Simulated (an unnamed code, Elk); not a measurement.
# Where the states of Tl lie

```cif
data_structure
_symmetry_space_group_name_H-M 'Fm-3m'
_symmetry_Int_Tables_number 225
_cell_length_a 4.3300
_cell_length_b 4.3300
_cell_length_c 4.3300
_cell_angle_alpha 90.000
_cell_angle_beta 90.000
_cell_angle_gamma 90.000
_cell_volume 81.18
loop_
_atom_site_label
_atom_site_type_symbol
_atom_site_symmetry_multiplicity
_atom_site_Wyckoff_symbol
_atom_site_fract_x
_atom_site_fract_y
_atom_site_fract_z
_atom_site_occupancy
Tl1 Tl 4 a 0.00000 0.00000 0.00000 1
```

The runs use the primitive cell with vectors (0.000, 2.165, 2.165), (2.165, 0.000, 2.165), (2.165, 2.165, 0.000) Å, to which the k mesh refers.

It takes space group Fm-3m (No. 225, cubic). The conventional cell has a = 4.330 Å, b = 4.330 Å, c = 4.330 Å, α = 90.00°, β = 90.00°, γ = 90.00°. Tl (site symmetry m-3m) has 12 Tl at 3.06 Å as nearest neighbours.

The geometry is COD entry 2300517, unchecked; take it as a test cell.

Spin–orbit coupling is left out, though it moves levels of the heavy atoms by tenths of an eV or more.

All numbers below come from DFT, PBE, all-electron APW+lo, Dirac cores, scalar-relativistic bands (Elk 11.2.3 with local patches).

Settings: a Γ-centred 11×11×11 k mesh, Fermi–Dirac smearing of 0.0544 eV, R·Kmax = 8 on the mean sphere radius, lmax = 10, no spin polarisation; the unnamed code's LAPW agrees with Elk's plain run of this crystal in finding no gap (where the two part, Elk's levels and gaps are left out).

States per eV and cell, averaged over 0.4 eV, from -5.9 to 3.9 eV, with energies (bin centres) from the Fermi level; empty bins are left out. The partial columns, the largest 4 alone, are parts inside the muffin-tin spheres by angular momentum, or the part between the spheres (interstitial), summed over atoms of an element.

| E (eV) | total | interstitial | Tl p | Tl s | Tl d |
| --- | --- | --- | --- | --- | --- |
| -5.8 | 0.35 | 0.10 | 0.05 | 0.17 | 0.04 |
| -5.4 | 0.34 | 0.09 | 0.04 | 0.17 | 0.04 |
| -5.0 | 0.32 | 0.08 | 0.04 | 0.17 | 0.03 |
| -4.7 | 0.31 | 0.08 | 0.04 | 0.16 | 0.03 |
| -4.3 | 0.29 | 0.08 | 0.04 | 0.15 | 0.02 |
| -3.9 | 0.31 | 0.08 | 0.05 | 0.16 | 0.02 |
| -3.5 | 0.26 | 0.07 | 0.04 | 0.13 | 0.02 |
| -3.1 | 0.16 | 0.05 | 0.04 | 0.05 | 0.01 |
| -2.7 | 0.14 | 0.06 | 0.05 | 0.02 | 0.01 |
| -2.3 | 0.18 | 0.07 | 0.07 | 0.03 | 0.01 |
| -2.0 | 0.26 | 0.10 | 0.09 | 0.04 | 0.02 |
| -1.6 | 0.42 | 0.16 | 0.16 | 0.07 | 0.03 |
| -1.2 | 0.49 | 0.18 | 0.19 | 0.07 | 0.04 |
| -0.8 | 0.49 | 0.18 | 0.19 | 0.08 | 0.03 |
| -0.4 | 0.39 | 0.14 | 0.14 | 0.07 | 0.03 |
| 0.0 | 0.28 | 0.10 | 0.10 | 0.06 | 0.02 |
| 0.4 | 0.26 | 0.09 | 0.09 | 0.05 | 0.02 |
| 0.7 | 0.30 | 0.11 | 0.11 | 0.05 | 0.02 |
| 1.1 | 0.37 | 0.13 | 0.14 | 0.05 | 0.03 |
| 1.5 | 0.39 | 0.15 | 0.16 | 0.05 | 0.04 |
| 1.9 | 0.39 | 0.14 | 0.16 | 0.04 | 0.04 |
| 2.3 | 0.38 | 0.14 | 0.16 | 0.04 | 0.04 |
| 2.7 | 0.38 | 0.14 | 0.16 | 0.04 | 0.04 |
| 3.1 | 0.39 | 0.15 | 0.16 | 0.03 | 0.04 |
| 3.4 | 0.43 | 0.17 | 0.18 | 0.03 | 0.04 |
| 3.8 | 0.48 | 0.18 | 0.20 | 0.03 | 0.05 |

Which of the resolved shells contributes most within 0.3 eV of the Fermi level?

Tl p, with 35 % of all states there; Tl s follows with 22 %.

Where is the centre of the filled Tl d states between -15 eV and the top of the filled states?

-12.12 eV from the Fermi level.

Wall-clock: unnamed code, 25 s on one thread of Intel Xeon Platinum 8259CL (Skylake/Cascade Lake). Time covers all that its run computed. Some hosts were shared, and the unnamed code was a development build.
